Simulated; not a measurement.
Input file:

```yaml
crystal:
  lattice:
    - [-2.8230612016, 2.8230612016, 4.3632002149]
    - [2.8230612016, -2.8230612016, 4.3632002149]
    - [2.8230612016, 2.8230612016, -4.3632002149]
  atoms:
    - { symbol: Si, position: [0.0, 0.0, 0.0] }
    - { symbol: Si, position: [0.75, 0.25, 0.5] }
    - { symbol: S, position: [0.375, 0.3389284125, 0.4639284125] }
    - { symbol: S, position: [0.6610715875, 0.125, 0.0360715875] }
    - { symbol: S, position: [0.875, 0.9110715875, 0.5360715875] }
    - { symbol: S, position: [0.0889284125, 0.625, 0.9639284125] }
basis:
  ecutwfc: 420
kpoints:
  mp_grid: { grid: [6, 6, 6] }
hamiltonian:
  xc: pbe
scf:
  occupations: { method: gaussian, width: 0.02 }
output:
  forces: true
  stress: true
  eigenvalues: true
relax:
  adjacent_minimum: "off"
  f_tol: 0.01
  max_steps: 80
  cell: { stress_tol: 0.05 }
```

Run as
```bash
dft run input.yaml --threads 2 --pin off --max-ram 4096MiB --backend cpu --events-out ev --progress --plain --runs-dir out
```

All numbers below come from DFT PBE, scalar-relativistic, plane waves, PAW.

Part of what the program printed, abridged (final results; tables in files aren't shown):

```
SCF 2 converged in 5 iterations: F = -4883.644658 eV  dr2 = 8.64e-12
SCF converged after 5 iterations
Free energy (F): -4883.644658 eV
Harris-Foulkes:  -4883.644658 eV  (|F-HF|=3.64e-12)
Internal energy: -4883.644658 eV  (E = F + TS)
E sigma→0 (E₀):  -4883.644658 eV
Fermi energy:    4.794414 eV
--- Per-component energies (eV) ---
  E_band       = -64.025327
  E_kinetic    = 510.534734
  E_local      = -735.174689  (includes V_loc(G=0)·N_el)
  E_nonlocal   = 163.565495
  E_hartree    = 232.577178
  E_xc         = -498.940544
  E_vxc        = -443.304491  (∫ρ·V_xc dr)
  E_paw        = -3426.669122  (= ΣΔE_a)
  E_vpaw       = -24.800740  (= ΣTr[D̂ρ^β])
  E_aug_tail   = 0.000018  (compensation charges beyond the density's cutoff)
  E_ewald      = -1129.537727
  E_smearing   =  0.000000  (= −TS)
--- Forces (eV/Å), atoms counted from 1 ---
  atom   1  Si     0.00000000     0.00000000     0.00000000
  atom   2  Si     0.00000000     0.00000000     0.00000000
  atom   3  S      0.00201211     0.00000000     0.00000000
  atom   4  S      0.00000000    -0.00201211     0.00000000
  atom   5  S     -0.00201211     0.00000000     0.00000000
  atom   6  S      0.00000000     0.00201211     0.00000000
--- Stress (GPa, compression-positive) ---
        0.039152       0.000000       0.000000
        0.000000       0.039152       0.000000
        0.000000       0.000000       0.000321
  P = ⅓ Tr σ = 0.0262 GPa (0.262 kbar)
--- Band table (eV; the first three rows and the last of 30) ---
  k-point 0: bands = ["-10.8513", "-8.6088", "-8.6088", "-8.1414", "-5.1637", "-1.6019", "-1.6019", "-0.8296", "-0.7392", "0.0742", "1.6022", "1.8942", "1.8942", "2.6466", "2.6466", "2.9935", "6.4385", "7.1356", "7.5887", "8.6689", "8.6689", "9.3589"]
  k-point 1: bands = ["-10.7237", "-8.8175", "-8.6363", "-8.2198", "-4.9244", "-2.1417", "-1.4364", "-0.6126", "-0.2074", "-0.0151", "1.7580", "1.8171", "1.9751", "2.3716", "2.5637", "2.7660", "6.7198", "7.4063", "7.8073", "8.4874", "8.7756", "9.4418"]
  k-point 2: bands = ["-10.3654", "-9.2914", "-8.6657", "-8.4210", "-4.3420", "-2.8772", "-0.9934", "-0.4455", "-0.1404", "0.5158", "1.1616", "1.7805", "2.3434", "2.3564", "2.6197", "2.7558", "6.9935", "7.1446", "7.8103", "8.2499", "8.8016", "8.9163"]
  k-point 29: bands = ["-9.8166", "-9.8166", "-8.7033", "-8.7033", "-3.3241", "-3.3241", "-0.8101", "-0.8101", "1.0861", "1.0861", "1.2855", "1.2855", "1.3475", "1.3475", "3.0198", "3.0198", "6.6454", "6.6454", "6.8778", "6.8778", "9.0111", "9.0111"]
--- Relaxed structure (1 steps of the walk, 1 accepted, 1 SCFs on fresh bases) ---
  F+E_penalty+E_count = -4883.64465816 eV   max|allowed force component| = 2.012e-3 eV/Å   (the final SCF, on the basis selected at the relaxed cell)
  cell:  # Å, volume = 139.0931 Å³
    - [-2.8230612016, 2.8230612016, 4.3632002149]
    - [2.8230612016, -2.8230612016, 4.3632002149]
    - [2.8230612016, 2.8230612016, -4.3632002149]
  atoms:
    - { symbol: Si, position: [0.0, 0.0, 0.0] }
    - { symbol: Si, position: [0.75000000, 0.25, 0.50000000] }
    - { symbol: S, position: [0.375, 0.33892841, 0.46392841] }
    - { symbol: S, position: [0.6610715875, 0.12499999, 0.0360715875] }
    - { symbol: S, position: [0.875, 0.9110715875, 0.53607158] }
    - { symbol: S, position: [0.08892841, 0.62500000, 0.96392841] }
```

The relaxation met its thresholds.

It took 9.5 s on 2 threads of Intel(R) Xeon(R) Platinum 8488C (Sapphire Rapids), with other jobs on the host, peak memory 0.53 GiB.